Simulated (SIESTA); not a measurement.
GeSe under changes of volume

One of the cells (22.151 Å³/atom); the others are scaled copies at fixed shape and fractional positions:

```
CELL_PARAMETERS angstrom
0.00000 2.80845 2.80845
2.80845 0.00000 2.80845
2.80845 2.80845 0.00000
ATOMIC_POSITIONS crystal
Se 0.50000 0.50000 0.50000
Ge 0.00000 0.00000 0.00000
```

Measurements of this composition are mostly on another form, of space group No. 62.

```yaml
Program: SIESTA 5.4.2
Functional: LDA
Potentials_or_basis: PseudoDojo 0.4 standard (LDA files)
Basis: DZP (energy shift 0.003 Ry; two zetas on semicore shells)
Grid_cutoff: 800 Ry
Energy_shift: 0.003 Ry
k_mesh: 8 × 8 × 8
Occupations: fermi-dirac, width 0.05 eV
Spin: no spin polarisation
```

```tsv
volume (Å³/atom)	energy over the lowest point (meV/atom)	pressure (GPa)	gap on the mesh (eV)
20.822	7.22	3.0	0.28
21.265	1.45	1.3	0.21
21.708	0.00	-0.2	0.14
22.151	?	?	?
22.594	8.20	-2.7	0.01
23.037	17.12	-3.8	0.04
23.481	28.82	-4.8	0.10
```

Q: What does the run at 22.151 Å³/atom give?

A: Energy over the lowest point 2.37 meV/atom; pressure -1.5 GPa; gap on the mesh 0.08 eV.

Worked out: A Birch-Murnaghan fit of order 3 (a polynomial in V^(-2/3)) to the other rows has its minimum at 21.65 Å³/atom with B0 = V·E''(V) = 69 GPa and B' = 4.4. It gives 2.38 meV/atom at 22.151 Å³/atom, against the run's 2.37, and -dE/dV = -1.5 GPa, against -1.5.

Energies are extrapolated to zero smearing.

Caveats: the basis of atomic orbitals isn't converged, which shifts pressures, moduli and gaps.

A mesh can miss the band edges. Spin-orbit coupling on Ge, Se is left out.

Run times: 7 timed runs behind this (LDA single point; inputs of 2 atoms) took 62 to 70 s of wall time each (median 67 s), on one thread of Intel Xeon Platinum 8259CL (Skylake/Cascade Lake). Launch command of the longest: `siesta GeSe.fdf > GeSe.out 2>&1`. The hosts were shared with other jobs.
